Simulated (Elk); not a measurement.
**ZrC: equation of state with LDA**

The system is ZrC.

```
Zr C
1.0
     0.00000    2.36500    2.36500
     2.36500    0.00000    2.36500
     2.36500    2.36500    0.00000
Zr C
1 1
Direct
  0.50000 0.50000 0.50000
  0.00000 0.00000 0.00000
```

```yaml
Program: Elk 11.2.3 (patched build)
Task: equation of state
Functional: LDA
Potentials_or_basis: APW+lo converged
rgkmax: 10
k_mesh: 10 × 10 × 10
Occupations: fermi-dirac, width 0.05 eV
Spin: no spin polarisation
```

```json
{
 "Equilibrium volume": "12.50 Å³/atom",
 "Bulk modulus": "247 GPa",
 "Pressure derivative of the bulk modulus": "4.1"
}
```

Energy against volume, from the lowest point:
```csv
volume (Å³/atom),energy (meV/atom)
12.434,0.00
12.699,1.99
12.963,11.97
13.228,29.11
13.493,52.70
13.757,82.08
14.022,116.66
```

All runs of the series together: 2.5 min on 4 threads of Arm Neoverse V2 (shared host).

LDA usually gives volumes a few per cent too small. Zero-point motion and thermal expansion aren't in these numbers.
